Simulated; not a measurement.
# Band structure of TiRu

```
Ti Ru
1.0
     3.06957    0.00000    0.00000
     0.00000    3.06957    0.00000
     0.00000    0.00000    3.06957
Ti Ru
1 1
Direct
  0.00000 0.00000 0.00000
  0.50000 0.50000 0.50000
```

Atoms are numbered in the order listed.

The cell is the one relaxed in the Materials Project (mp-592), not relaxed further here; entries there can be hypothetical.

These are results of an electronic-structure code, DFT, PBEsol, all-electron LAPW, scalar-relativistic, not measurements.

The runs use a Γ-centred 11×11×11 k mesh, Fermi–Dirac smearing of 0.05 eV, basis error target 0.25 meV/atom, no spin polarisation.

Points in fractions of the reciprocal vectors of this cell: Γ (0, 0, 0), X (0, 0.5, 0), M (0.5, 0.5, 0), R (0.5, 0.5, 0.5). The path joins them by straight lines in the order Γ–X–M–Γ–R–X–R–M; legs that retrace an earlier one aren't tabulated. Energies are in eV from the Fermi level.

Q: List the levels at M between -14 and 1.5 eV.

A: -4.97, -4.75, -3.04 (×2), 0.51, 0.96, 1.29 (×2).

Q: List the levels at R between -14 and 1.5 eV.

A: -3.41 (×3), -1.41 (×3), 0.59 (×2).

Q: List the levels at X between -14 and 1.5 eV.

A: -4.32, -3.37, -3.14, -1.70 (×2), -0.89, -0.50, 0.69 (×2).

Q: What is the band gap?

A: none: bands cross the Fermi level, a metal.

The run behind this (2 atoms in its input) took 33 s on one thread (processor not recorded). Command: `dft run input.yaml --threads 1 --pin off --max-ram 2048MiB --backend cpu --events-out ev --progress --plain --runs-dir out`. The program was a development build.
